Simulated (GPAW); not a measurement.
NbW:

```xyz
2
Lattice="1.6174 -2.2736 0.0000 1.6174 2.2736 0.0000 0.0000 0.0000 4.5985" Properties=species:S:1:pos:R:3 pbc="T T T"
W     1.6174    0.0000    2.2992
Nb    0.0000    0.0000    0.0000
```

The cell comes from a database or a generator and needn't be the stable form of this composition.

Base run:

```yaml
Program: GPAW 26.7.0
Functional: PBEsol
Potentials_or_basis: PAW data sets generated in the run's folder for this functional
Cutoff: 600 eV
Basis: pw
k_mesh: 10 × 10 × 6
Occupations: fermi-dirac, width 0.05 eV
Spin: no spin polarisation
```

Its results: pressure -7.4 GPa.

The run is repeated on the same cell with these changes: k mesh from 10 × 10 × 6 to 8 × 8 × 5. What comes out?

Pressure -6.9 GPa.

Time and hardware: of two timed runs behind this (inputs of 2 atoms), the shorter took 40 s of wall time and the longer 46 s, on one thread of Arm Neoverse V2. The hosts were shared, so the times are rough.
